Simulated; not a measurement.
A plane-wave DFT run (scalar-relativistic PAW potentials unless the input names others): input and command.

```yaml
crystal:
  lattice:
    - [3.6425283062, 0.0, 0.0]
    - [0.0, 3.6425283062, 0.0]
    - [0.0, 0.0, 10.99069213]
  atoms:
    - { symbol: Sn, position: [0.5, 0.0, 0.37222911] }
    - { symbol: Sn, position: [0.0, 0.5, 0.62777089] }
    - { symbol: Se, position: [0.5, 0.0, 0.61603949] }
    - { symbol: Se, position: [0.0, 0.5, 0.38396051] }
basis:
  ecutwfc: 420
kpoints:
  mp_grid: { grid: [6, 6, 4] }
hamiltonian:
  xc: pbe
  dispersion: d3bj
  hubbard: { sites: [{ species: Sn, l: p, u_eff: -5.0 }] }
scf:
  occupations: { method: gaussian, width: 0.05 }
  max_iter: 80
output:
  forces: true
  eigenvalues: true
  stress: true
```

```bash
dft run input.yaml --threads 1 --pin off --max-ram 1228MiB --backend cpu --events-out ev --progress --plain --runs-dir out
```

Abridged log:
```
Basis set: ecut = 420 eV, 2845 PW (Γ), exchange–correlation on 50×50×150 points (8 copies of the dense FFT grid, shifted against one another)
Bands: 36, of which v1, the nominal top of the filled ones, is band 30 counted from 1 (29 counted from 0)
Symmetry: 16 space group operations
k-points: 30 of 144
SCF iter   1: F=—  HF=-22992.750461 eV  |F-HF|=—  |Δ(HF+E_count)|=         —  Δρ=1.57e-2  dr2=3.83e-1  ethr=6.30e-4  ⟨swp⟩=1.2  Hψ=6294  notcnv=0
SCF iter   2: F=—  HF=-22992.634682 eV  |F-HF|=—  |Δ(HF+E_count)|=   1.16e-1  Δρ=5.52e-3  dr2=9.87e-2  ethr=6.30e-4  ⟨swp⟩=3.9  Hψ=2244  notcnv=0
SCF iter   3: F=—  HF=-22992.627517 eV  |F-HF|=—  |Δ(HF+E_count)|=   7.17e-3  Δρ=2.70e-3  dr2=1.45e-2  ethr=1.64e-4  ⟨swp⟩=2.3  Hψ=2195  notcnv=0  defer=8
SCF iter   4: F=—  HF=-22992.608553 eV  |F-HF|=—  |Δ(HF+E_count)|=   1.90e-2  Δρ=1.35e-3  dr2=9.36e-3  ethr=2.41e-5  ⟨swp⟩=2.2  Hψ=2204  notcnv=0  defer=19
SCF iter   5: F=—  HF=-22992.607265 eV  |F-HF|=—  |Δ(HF+E_count)|=   1.29e-3  Δρ=4.52e-4  dr2=1.21e-3  ethr=1.56e-5  ⟨swp⟩=2.0  Hψ=1414  notcnv=0  defer=23
SCF iter   6: F=—  HF=-22992.606969 eV  |F-HF|=—  |Δ(HF+E_count)|=   2.96e-4  Δρ=3.11e-4  dr2=4.32e-4  ethr=2.02e-6  ⟨swp⟩=2.0  Hψ=1959  notcnv=0  defer=23
SCF iter   7: F=—  HF=-22992.606892 eV  |F-HF|=—  |Δ(HF+E_count)|=   7.76e-5  Δρ=1.48e-4  dr2=2.27e-5  ethr=7.20e-7  ⟨swp⟩=2.9  Hψ=1981  notcnv=0  defer=23
SCF iter   8: F=—  HF=-22992.606895 eV  |F-HF|=—  |Δ(HF+E_count)|=   3.10e-6  Δρ=5.38e-5  dr2=4.37e-6  ethr=3.79e-8  ⟨swp⟩=2.0  Hψ=1970  notcnv=0  defer=23
SCF iter   9: F=—  HF=-22992.606896 eV  |F-HF|=—  |Δ(HF+E_count)|=   1.10e-6  Δρ=2.11e-5  dr2=6.77e-7  ethr=7.28e-9  ⟨swp⟩=2.1  Hψ=1666  notcnv=0  defer=23
SCF iter  10: F=—  HF=-22992.606896 eV  |F-HF|=—  |Δ(HF+E_count)|=   2.34e-7  Δρ=9.97e-6  dr2=2.00e-7  ethr=1.13e-9  ⟨swp⟩=2.4  Hψ=1588  notcnv=0  defer=23
SCF iter  11: F=-22992.606896 eV  HF=-22992.606896 eV  |F-HF|=1.33e-8  |Δ(HF+E_count)|=   9.92e-9  Δρ=4.28e-6  dr2=3.00e-8  ethr=1.67e-10  ⟨swp⟩=9.2  Hψ=4526  notcnv=0
SCF 1 converged in 11 iterations: F = -22992.606896 eV  dr2 = 3.00e-8
SCF converged after 11 iterations
Free energy (F): -22992.606896 eV
Harris-Foulkes:  -22992.606896 eV  (|F-HF|=1.33e-8)
Internal energy: -22992.603969 eV  (E = F + TS)
E sigma→0 (E₀):  -22992.605433 eV
Entropy (-TS):   -0.002927 eV (-0.732 meV/atom)
Fermi energy:    6.001558 eV
  E_disp       = -1.339138  (pairwise vdW)
--- Forces (eV/Å), atoms counted from 1 ---
  atom   1  Sn     0.00000000     0.00000000    -1.62776399
  atom   2  Sn     0.00000000     0.00000000     1.62776399
  atom   3  Se     0.00000000     0.00000000     0.26618958
  atom   4  Se     0.00000000     0.00000000    -0.26618958
--- Stress (GPa, compression-positive) ---
       24.919065       0.000000       0.000000
        0.000000      24.919065       0.000000
        0.000000       0.000000       5.552182
  P = ⅓ Tr σ = 18.4634 GPa (184.634 kbar)
Occupation matrices written to <dir>
```

Task: What is wrong with this input?

Result: The fault is an enormous or negative U (hamiltonian.hubbard: not typed → {"sites": [{"species": "Sn", "l": "p", "u_eff": -5.0}]}, the first being the value of the sound run). Setting it back cures it. The run converged all the same, with an energy at zero smearing 1.7 eV/atom below the reference's (the Hamiltonian itself differs), pressure 18.46 GPa, largest force 1.628 eV/Å, no gap on the mesh, so convergence alone doesn't show that an input is right. A reference run from the same start on usual settings converged with pressure 19.67 GPa, largest force 1.782 eV/Å, no gap on the mesh.

Cost: 3 timed runs behind this (inputs of 4 atoms) took 5.9 to 7.6 s of wall time each, on one thread (processor not recorded). The program was a development build.
